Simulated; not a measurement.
## Calculated 39K NMR of the central transition for K₂CO₃

Cell: a computed structure from the Materials Project (it need not be an observed phase), its atoms then relaxed with PBE in this cell.

```
K C O
1.0
     5.74213    0.00000    0.00000
    -2.87106    4.97283    0.00000
     0.00000    0.00000    6.81586
K C O
4 2 6
Direct
  0.66667 0.33333 0.75000
  0.33333 0.66667 0.25000
  0.00000 0.00000 0.50000
  0.00000 0.00000 0.00000
  0.33333 0.66667 0.75000
  0.66667 0.33333 0.25000
  0.59435 0.79717 0.75000
  0.40565 0.20283 0.25000
  0.79717 0.59435 0.25000
  0.20283 0.79717 0.75000
  0.20283 0.40565 0.75000
  0.79717 0.20283 0.25000
```

Atoms are numbered from 1 in the order listed; like atoms form one site, named after its first atom.

Method: Kohn–Sham DFT, PBE, plane waves and PAW, scalar-relativistic, 420 eV cutoff, Γ-centred 4×4×3 k-points, Fermi–Dirac smearing 0.02 eV.

39K has I = 3/2 and Q = 60.30 mb (Pyykkö 2018); at 28.2 T its Larmor frequency is ν₀ = 56.1 MHz. Only the quadrupole interaction is simulated: positions count from each site's isotropic chemical shift, and J coupling is left out, as are shift anisotropy and dipolar coupling, which fast spinning averages.

(1) What does the 39K spectrum (fast magic-angle spinning) show for each site?

Results:

(1) 

```tsv
site	first shell	C_Q (MHz)	η	P_Q (MHz)	δ_QIS (ppm)	breadth (kHz)
K1	6 O at 2.89 Å	6.31	0.00	6.31	-317	38.1
K3	6 O at 2.64 Å	-0.719	0.00	0.719	-4.11	0.494
```

δ_QIS = −(ν_Q²/30ν₀²)[I(I+1) − 3/4](1 + η²/3) × 10⁶ ppm with ν_Q = 3|C_Q|/[2I(2I−1)]; it falls as 1/B₀² in ppm, and the breadth as 1/B₀ in kHz.

The broadest static pattern spans 93 kHz. The table holds for spinning faster than that; slower spinning leaves sidebands.

An axis of threefold or higher order runs through K1 and K3, so V_zz lies along it and η is zero.

The relaxation (3 steps) took 13 s of wall time (13 s of CPU time) and 0.46 GiB at its peak, on 1 thread of Arm Neoverse V1 (aarch64; 8 cores open to the job, memory cap 3.0 GiB, no GPU), a shared host with a load of 0.3 a core.
